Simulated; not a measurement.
# Permittivity against band gap in insulators

Plane-wave DFT, PBE, scalar-relativistic PAW potentials, cutoff 420 eV, no spin-orbit coupling; no spin polarisation. Relaxed crystals; ε∞, Born charges and zone-centre modes by linear response, the static permittivity ε0 as ε∞ plus the sum over polar modes (harmonic, 0 K, means of the diagonal; stability checked at Γ only), gaps on the k mesh. A strong mode gives over 5 % of ε0 − ε∞.

```csv
crystal,k mesh,gap (eV),ε∞,largest Born charge (e),lowest strong polar mode (cm⁻¹),ε0
BN (F-43m),12×12×12,4.46,4.61,1.91,1026,7.0
HfO₂ (Fm-3m),8×8×8,3.75,5.30,5.54,216,41.4
ZrO₂ (Fm-3m),8×8×8,3.32,5.81,5.75,220,48.3
YOF (R-3m),6×6×6,4.98,3.41,3.68,212,14.1
Al₂O₃ (R-3c),6×6×6,5.85,3.27,2.99,373,11.0
CaF₂ (Fm-3m),8×8×8,7.14,2.26,2.36,228,8.7
```

The lattice part ε0 − ε∞ is a sum over polar modes of terms that go as (mode charge)²/(Mω² V), with M the moving mass and V the cell volume. Mω² is the mode's spring constant, so weak springs, large Born charges and dense packing raise it. It is largest in ZrO₂ (Fm-3m) (42.5), although YOF (R-3m) has the lowest strong polar mode: frequency alone doesn't decide, since heavy atoms lower it without weakening the springs, and small charges or a roomy cell weaken the response.

How thick may each film be at an equivalent oxide thickness of 1 nm, and which holds back direct tunnelling best?

A film of permittivity κ = ε0 and thickness t has the capacitance of SiO₂ (κ = 3.9) of thickness t × 3.9/κ, so t = κ/3.9 nm: BN (F-43m) 1.8 nm, HfO₂ (Fm-3m) 10.6 nm, ZrO₂ (Fm-3m) 12.4 nm, YOF (R-3m) 3.6 nm, Al₂O₃ (R-3c) 2.8 nm, CaF₂ (Fm-3m) 2.2 nm. The tunnelling current falls as exp(−2t√(2m*Φ)/ħ), so at fixed capacitance the exponent goes as κ√(m*Φ). Band offsets and tunnelling masses weren't computed; with a barrier in proportion to the gap and equal masses the measure is κ√E_g: ZrO₂ (Fm-3m) 88, HfO₂ (Fm-3m) 80, YOF (R-3m) 31, Al₂O₃ (R-3c) 27, CaF₂ (Fm-3m) 23, BN (F-43m) 15. By it ZrO₂ (Fm-3m) and HfO₂ (Fm-3m) lead, within 10 % of each other and too close to part. A real choice also needs offsets of over 1 eV to both bands of the channel, stability against it, and few traps; Kohn–Sham gaps are too small and ε∞ somewhat too large, and films are often amorphous or of another phase. Values over 25 (HfO₂ (Fm-3m), ZrO₂ (Fm-3m)) rest on soft modes, whose harmonic frequency hangs on volume and functional, and can be off by tens of per cent or more; films over some 5 nm leak through traps and over the barrier rather than by direct tunnelling, and let the drain field fringe into a short channel. Cubic ZrO₂ and HfO₂ are high-temperature phases, unstable at the zone boundary at 0 K; the monoclinic phase has about half the permittivity.

Cost: about 7.4 core-minutes for the runs cited, on Intel Xeon Platinum 8259CL (Skylake/Cascade Lake), Intel Xeon Platinum 8488C (Sapphire Rapids), Intel Xeon 6975P-C (Granite Rapids) and other processors (shared hosts).